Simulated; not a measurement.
## Ta₂C under pressure: fit and missing row

Ta₂C, P-3m1, a = 3.122 Å, c = 4.962 Å. The structure is a COD entry; whether it is the stable form wasn't checked. The program: PBE, PAW, 420 eV, Γ-centred 15×15×8 mesh on 3 atoms, Gaussian smearing 0.10 eV; no spin polarisation. Cell and atoms are relaxed at each pressure, and no other structure is tried, so the rows at high pressure may lie past a change of phase.

```
V (Å³/atom) P (GPa)
          ?    40.01
     13.052    20.02
     13.466    10.01
     13.701     5.01
     13.852     2.02
     13.957     0.03
     14.070    -2.01
```

Question: Take V0 = 13.957 Å³/atom, count pressures from its P0 = 0.03 GPa, fit the third-order Birch–Murnaghan form to the other rows, and predict the missing volume.

Answer: With the Eulerian strain f = ½[(V0/V)^(2/3) − 1] and y = (P − P0)/[3f(1 + 2f)^(5/2)], the form is the line y = B0 + 1.5 B0 (B0′ − 4) f. Rows (f, y): 0.02285, 260.8; 0.01208, 259.4; 0.00621, 259.2; 0.00252, 259.9; -0.00268, 257.2. Means f = 0.008196, y = 259.30; Σ(Δf)² = 0.0003843, ΣΔfΔy = 0.04200; the slope is their ratio. y = 258.4 + 109.3 f GPa, so B0 = 258.4 GPa and B0′ = 4 + 2 × (109.3)/(3 × 258.4) = 4.28. P = 40.01 GPa is met at f = 0.04152 (y = 262.94), so V = V0 (1 + 2f)^(−3/2) = 12.383 Å³/atom. The run gave 12.377 Å³/atom, so the fit is 0.006 Å³/atom too high, a small miss on the scale of the series. The form still works here, 91 % of the fitted range beyond its end.

Spin–orbit coupling is left out, which can shift energies with elements as heavy as these.

Time and hardware: 7 of the runs behind this (inputs of 3 atoms) took 32 to 67 s of wall time each (median 36 s), on one thread of Intel Xeon Platinum 8488C (Sapphire Rapids), where recorded. Among them: PBE cell relaxation, 67 s. Launch command of the longest: `dft run input.yaml --threads 1 --pin off --max-ram 3072MiB --backend cpu --events-out ev --progress --plain --runs-dir out`. Some hosts were shared, so the times are rough. The program was a development build.
